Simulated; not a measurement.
## LuFeC₂ (Amm2): the held moment from field and pressure

The geometry is a structure from the Materials Project, held fixed and not relaxed.

Settings: LDA, 7×7×7 k mesh, Fermi–Dirac smearing of 0.08 eV. PAW means the program on its default frozen-core files. Site moments are integrated in spheres about the atoms.

The run was typed so:

```yaml
crystal:
  lattice:
    - [3.45355062, 0.0, 0.0]
    - [0.0, 2.248762945, 2.956384415]
    - [0.0, -2.248762945, 2.956384415]
  atoms:
    - { symbol: Lu, position: [0.0, 0.99224576, 0.99224576] }
    - { symbol: Fe, position: [0.5, 0.39129073, 0.39129073], spin: 3.0 }
    - { symbol: C, position: [0.5, 0.8572814, 0.54418194] }
    - { symbol: C, position: [0.5, 0.54418194, 0.8572814] }
magnetization:
  spin_polarized: true
kpoints:
  mp_grid: { grid: [7, 7, 7] }
scf:
  occupations: { method: fermi_dirac, width: 0.08 }
  lower_state_search: "off"
hamiltonian:
  xc: lda
  pseudopotentials: { kind: paw }
output:
  forces: true
  stress: true
  eigenvalues: true
  populations: true
  dos: { projected: true, de: 0.1, e_range: [-8, 5] }
  write_density: true
  write_potential: true
  elf: true
  volumetric_format: npy
```

Command: `dft run input.yaml --threads 2 --pin off --max-ram 6144MiB --backend cpu --events-out ev --progress --plain --runs-dir out`

The free run ends with 0.72 μB per cell. Further runs hold the cell's moment M by two Fermi levels; B is half their difference over μB, positive where the field raises M. Some of them:

```tsv
M (μB/cell)	B (T)	ΔF over the free run (meV/cell)	pressure (GPa)
0.18	-198	6.8	-12.1
0.36	-287	4.2	-12.0
0.97	742	4.8	-11.1
```

Q: Another run of the series gave B (T) = -255, ΔF over the free run (meV/cell) = 1.9, pressure (GPa) = -11.8. Which moment was held?
A. 0.86
B. 0.79
C. 0.50
D. 0.61

A: C. M (μB/cell) = 0.50.

Q: Another run of the series gave B (T) = 355, ΔF over the free run (meV/cell) = 1.3, pressure (GPa) = -11.3. Which moment was held?
A. 0.79
B. 0.61
C. 0.50
D. 0.86

A: D. M (μB/cell) = 0.86.

The whole series:

```tsv
M (μB/cell)	B (T)	ΔF over the free run (meV/cell)	pressure (GPa)
0.18	-198	6.8	-12.1
0.36	-287	4.2	-12.0
0.50	-255	1.9	-11.8
0.61	-165	0.6	-11.7
0.79	154	0.3	-11.4
0.86	355	1.3	-11.3
0.97	742	4.8	-11.1
```

The PAW files were made with PBE; the program remakes their cores once for the run's functional and then keeps them frozen. The runs typed with the search for lower states off end where their start leads. Spin–orbit coupling is left out although heavy atoms are present. None of this fixes the real material's magnetic order: only patterns that fit the cell were computed, without spin fluctuations and on one mesh and smearing, with a functional that can overstate moments.

Time and hardware: 8 timed runs behind this (inputs of 4 atoms) took 14 to 22 s of wall time each (median 16 s), on 2 threads of Arm Neoverse V2. The hosts were shared, and the program was a development build.
